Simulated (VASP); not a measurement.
# Al2Ru (I4/mmm) in VASP: a series of runs

Runs on Al2Ru. Level: PBE. Tasks: single point.

Everything below comes from runs of VASP 6.6.1. Logs are shortened: lines on timing, memory, paths and dates and some standing lists are left out, and cuts for length are marked.

**1. The structure**

Symmetry: I4/mmm, No. 139, tetragonal system. Conventional cell: a = 3.121 Å, b = 3.121 Å, c = 8.444 Å, α = 90.00°, β = 90.00°, γ = 90.00°. Ru (site symmetry 4/mmm) has 10 Al at 2.58 to 2.88 Å as nearest neighbours. Al (site symmetry 4mm) has 5 Ru at 2.58 to 2.88 Å and 5 Al at 2.69 Å as nearest neighbours.

The cell comes from a database or a generator and needn't be the stable form of this composition.

**2. Single point, PBE**

The input, INCAR:

```
PREC = Accurate
ENCUT = 350
EDIFF = 1E-6
ISMEAR = 1
SIGMA = 0.1
LREAL = F
LASPH = T
NELM = 100
ALGO = Normal
ISIF = 2
LWAVE = F
LCHARG = F
GGA = PE
ADDGRID = F
```

The input, KPOINTS:

```
regular mesh
0
Gamma
  3 3 3
```

The input, POSCAR:

```
Al2Ru
1.0
   -1.5604216200      1.5604216200      4.2218055900
    1.5604216200     -1.5604216200      4.2218055900
    1.5604216200      1.5604216200     -4.2218055900
Ru Al
1 2
Direct
    0.0000000000      0.0000000000      0.0000000000
    0.3407978100      0.3407978100      0.0000000000
    0.6592021900      0.6592021900      0.0000000000
```

Potentials or basis: VASP PAW PBE potentials, release 64 (Ru_pv, Al).

Launch:

```bash
cat potpaw_PBE.64/Ru_pv/POTCAR potpaw_PBE.64/Al/POTCAR > POTCAR
mpirun -np 1 vasp_std > vasp.out
```

OUTCAR:

```text
PREC = Accurate
   ENCUT = 350
   EDIFF = 1E-6
   ISMEAR = 1
   LREAL = F
   LASPH = T
   NELM = 100
   ISIF = 2
   GGA = PE

 Found      6 irreducible k-points:

 Following reciprocal coordinates:
            Coordinates               Weight
  0.000000  0.000000  0.000000      1.000000
  0.333333  0.000000 -0.000000      8.000000
  0.333333  0.333333 -0.000000      8.000000
 -0.333333  0.333333  0.000000      4.000000
 -0.333333  0.333333  0.333333      4.000000
 -0.333333 -0.333333  0.333333      2.000000
   k-points           NKPTS =      6   k-points in BZ     NKDIM =      6   number of bands    NBANDS=     14
   number of dos      NEDOS =    301   number of ions     NIONS =      3
   total plane-waves  NPLWV =  27000
   dimension x,y,z NGX =    30 NGY =   30 NGZ =   30
   dimension x,y,z NGXF=    60 NGYF=   60 NGZF=   60
   ions per type =               1   2
   NGX,Y,Z   is equivalent  to a cutoff of  10.47, 10.47, 10.47 a.u.
   NGXF,Y,Z  is equivalent  to a cutoff of  20.94, 20.94, 20.94 a.u.
 SYSTEM =  unknown system
   PREC   = accura    normal or accurate (medium, high low for compatibility)
   ISTART =      0    job   : 0-new  1-cont  2-samecut
   ICHARG =      2    charge: 1-file 2-atom 10-const
   ISPIN  =      1    spin polarized calculation?
   LNONCOLLINEAR =      F non collinear calculations
   LSORBIT =      F    spin-orbit coupling
   LASPH  =      T    aspherical Exc in radial PAW
   ENCUT  =  350.0 eV  25.72 Ry    5.07 a.u.   7.27  7.27  7.27*2*pi/ulx,y,z
   NELM   =    100;   NELMIN=  2; NELMDL= -5     # of ELM steps
   EDIFF  = 0.1E-05   stopping-criterion for ELM
   LREAL  =      F    real-space projection
   EDIFFG = 0.1E-04   stopping-criterion for IOM
   NSW    =      0    number of steps for IOM
   IBRION =     -1    ionic relax: 0-MD 1-quasi-New 2-CG
   NFREE  =      0    steps in history (QN), initial steepest desc. (CG)
   ISIF   =      2    stress and relaxation
   ISYM   =      2    0-nonsym 1-usesym 2-fastsym
   POTIM  = 0.5000    time-step for ionic-motion
   TEBEG  =    0.0;   TEEND  =   0.0 temperature during run
   PSTRESS=    0.0 pullay stress
   NELECT =      20.0000    total number of electrons
   NUPDOWN=      -1.0000    fix difference up-down
   EMIN   =  10.00;   EMAX   =-10.00  energy-range for DOS
   EFERMI =   0.00;   METHOD = LEGACY
   ISMEAR =     1;   SIGMA  =   0.10  broadening in eV -4-tet -1-fermi 0-gaus
   EFERMI_NEDOS =   21; number of points for ismear=-14 and -15
   IALGO  =     38    algorithm
   IMIX   =      4    mixing-type and parameters
     AMIX     =   0.40;   BMIX     =  1.00
     AMIX_MAG =   1.60;   BMIX_MAG =  1.00
  volume/ion in A,a.u.               =      13.71        92.49
  Fermi-wavevector in a.u.,A,eV,Ry     =   1.287471  2.432967 22.552766  1.657582
  Thomas-Fermi vector in A             =   2.419483
   LORBIT       =      0    0 simple, 1 ext, 2 COOP (PROOUT), +10 PAW based schemes
   GGA     = PE    functional components
   LHFCALC =     F    Hartree Fock is set to
   AEXX    =    0.0000 exact exchange contribution
   IVDW    =     0    specifies the selected vdW correction
   LEPSILON=     F    determine dielectric tensor
   LRPA    =     F    only Hartree local field effects (RPA)
 non-spin polarized calculation
 Methfessel and Paxton  Order N= 1 SIGMA  =   0.10
  energy-cutoff  :      350.00
  volume of cell :       41.12
 maximum number of plane-waves:       621
 NGX is ok and might be reduce to    30
   NGX = 15   NGY = 15   NGZ = 15

 number of electron      19.9999996 magnetization

 Free energy of the ion-electron system (eV)
  ---------------------------------------------------
  ext. energy  EPLUGINS =         0.00000000
  ---------------------------------------------------
  free energy    TOTEN  =       -18.72872537 eV

  energy without entropy =      -18.72958432  energy(sigma->0) =      -18.72901169

 E-fermi :  10.3366     XC(G=0): -11.9199

 val. band max:       10.2523710564   @ k =  -0.3333   0.3333   0.0000
 cond. band min:      10.7671488454   @ k =  -0.3333   0.3333   0.3333
 fundamental gap:      0.5147777890
 Fermi energy:        10.3365592827

 k-point     1 :       0.0000    0.0000    0.0000
  band No.  band energies     occupation
      1     -31.9692      2.00000
      2     -31.9692      2.00000
      3     -31.9045      2.00000
      4      -0.3014      2.00000
      5       5.2059      2.00000
      6       6.8436      2.00000
      7       8.6353      2.00000
      8       8.6450      2.00000
      9       8.6450      2.00000
     10       9.6820      2.00000
     11      13.0383      0.00000
     12      15.3008      0.00000
     13      16.7499      0.00000
     14      16.7499      0.00000

 k-point     2 :       0.3333    0.0000   -0.0000
  band No.  band energies     occupation
      1     -32.0684      2.00000
      2     -31.9604      2.00000
      3     -31.8950      2.00000
      4       1.6686      2.00000
      5       5.4010      2.00000
      6       6.4234      2.00000
      7       7.2646      2.00000
      8       8.4068      2.00000
      9       8.5742      2.00000
     10       9.0649      2.00000
     11      11.7191     -0.00000
     12      13.9860      0.00000
     13      14.7462      0.00000
     14      16.9990      0.00000

 k-point     3 :       0.3333    0.3333   -0.0000
  band No.  band energies     occupation
      1     -32.0588      2.00000
      2     -32.0570      2.00000
      3     -31.8855      2.00000
      4       3.5475      2.00000
      5       4.9307      2.00000
      6       6.7387      2.00000
      7       7.4708      2.00000
      8       8.0437      2.00000
      9       8.3783      2.00000
     10       9.4545      2.00000
     11      10.9528     -0.00000
     12      12.5952      0.00000
     13      15.0728      0.00000
     14      16.1841      0.00000

 k-point     4 :      -0.3333    0.3333    0.0000
  band No.  band energies     occupation
      1     -32.0587      2.00000
      2     -32.0569      2.00000
      3     -31.8857      2.00000
      4       2.9155      2.00000
      5       5.9967      2.00000
      6       6.1509      2.00000
      7       6.9781      2.00000
      8       8.4680      2.00000
      9       8.5065      2.00000
     10      10.2524      2.00000
     11      12.9513      0.00000
     12      13.2446      0.00000
     13      13.4099      0.00000
     14      14.8014      0.00000

 k-point     5 :      -0.3333    0.3333    0.3333
  band No.  band energies     occupation
      1     -32.0684      2.00000
      2     -31.9600      2.00000
      3     -31.8953      2.00000
      4       2.7906      2.00000
      5       4.0355      2.00000
      6       5.6948      2.00000
      7       7.8951      2.00000
      8       8.2375      2.00000
      9       8.4024      2.00000
     10       9.2304      2.00000
     11      10.7671     -0.00000
     12      14.8746      0.00000
     13      16.0031      0.00000
     14      17.5843      0.00000

 k-point     6 :      -0.3333   -0.3333    0.3333
  band No.  band energies     occupation
      1     -31.9696      2.00000
      2     -31.9696      2.00000
      3     -31.9067      2.00000
      4       0.6692      2.00000
      5       3.3049      2.00000
      6       6.7208      2.00000
      7       8.1511      2.00000
      8       8.9568      2.00000
      9       8.9568      2.00000
     10       9.7010      2.00000
     11      14.2078      0.00000
     12      14.2078      0.00000
     13      15.7353      0.00000
     14      16.3988      0.00000

------------------------ aborting loop because EDIFF is reached ----------------------------------------

  FORCE on cell =-STRESS in cart. coord.  units (eV):
  Direction    XX          YY          ZZ          XY          YZ          ZX
  --------------------------------------------------------------------------------------
  -------------------------------------------------------------------------------------
  Total        1.5198307      1.5198307     -0.1554808      0.0000000      0.0000000      0.0000000
  in kB       59.2193509     59.2193509     -6.0582209      0.0000000      0.0000000      0.0000000
  external PRESSURE =      37.4601603 kB  Pullay stress =       0.0000000 kB

 VOLUME and BASIS-vectors are now :
 -----------------------------------------------------------------------------
  energy-cutoff  :      350.00
  volume of cell :       41.12
      direct lattice vectors                 reciprocal lattice vectors
    -1.560421620  1.560421620  4.221805590     0.000000000  0.320426219  0.118432739
     1.560421620 -1.560421620  4.221805590     0.320426219  0.000000000  0.118432739
     1.560421620  1.560421620 -4.221805590     0.320426219  0.320426219  0.000000000

 POSITION                                       TOTAL-FORCE (eV/Angst)
 -----------------------------------------------------------------------------------
      0.00000      0.00000      0.00000        -0.000000     -0.000000     -0.000000
      0.00000      0.00000      2.87756         0.000000      0.000000     -0.109625
      0.00000      0.00000      5.56605        -0.000000     -0.000000      0.109625
 -----------------------------------------------------------------------------------
    total drift:                               -0.000000     -0.000000      0.000000

  FREE ENERGIE OF THE ION-ELECTRON SYSTEM (eV)
  ---------------------------------------------------
  free  energy   TOTEN  =       -18.7287253744 eV

  energy  without entropy=      -18.7295843249  energy(sigma->0) =      -18.72901169
```

Run time: 3.9 s. Hardware: 1 thread of Intel Xeon 6975P-C (Granite Rapids), shared host; peak memory 0.16 GiB.

These settings aren't checked as converged: the numbers below hold their error.

Results:

- Free energy: -18.7287 eV
- Pressure: 3.7 GPa
- Largest force: 0.110 eV/Å
- Band gap on the k mesh: 0.51 eV, indirect (least direct gap 1.50 eV)

Caveat: the k mesh is coarse (spacing up to 0.95 Å⁻¹), so the values aren't converged; an odd mesh through Γ misses points on the zone boundary, where band edges often lie.

**3. Single point, PBE**

Edit INCAR of step 2 so:

```diff
@@ -1,3 +1,3 @@
 PREC = Accurate
-ENCUT = 350
+ENCUT = 250
 EDIFF = 1E-6
```

The input, KPOINTS:

```
regular mesh
0
Gamma
  4 4 4
```

POSCAR is that of step 2.

Potentials or basis: VASP PAW PBE potentials, release 64 (Ru_pv, Al).

Launch:

```bash
cat potpaw_PBE.64/Ru_pv/POTCAR potpaw_PBE.64/Al/POTCAR > POTCAR
mpirun -np 1 vasp_std > vasp.out
```

It took 4.6 s on 1 thread of Intel Xeon 6975P-C (Granite Rapids), shared host; peak memory 0.14 GiB.

These settings aren't checked as converged: the numbers below hold their error.

What came out:

- Free energy: -18.5978 eV
- Largest force: 0.115 eV/Å
- Band gap on the k mesh: 0.10 eV, indirect (least direct gap 0.59 eV)

Caveat: the k mesh is coarse (spacing up to 0.71 Å⁻¹), so the values aren't converged; the cutoff is under 1.25 times the usual one of these potentials, so pressure, stress and relaxed cells hold a basis-set (Pulay) error.

**4. For comparison**

An earlier run on the cell as given: functional PBE; potentials or basis VASP PAW PBE potentials, release 64 (Ru_pv, Al); cutoff 520 eV; k mesh 12 × 12 × 12; occupations fermi-dirac, width 0.05 eV; no spin polarisation.

* Pressure: 3.9 GPa
* Largest force: 0.055 eV/Å
* Band gap on the k mesh: none (metal or under the smearing width)
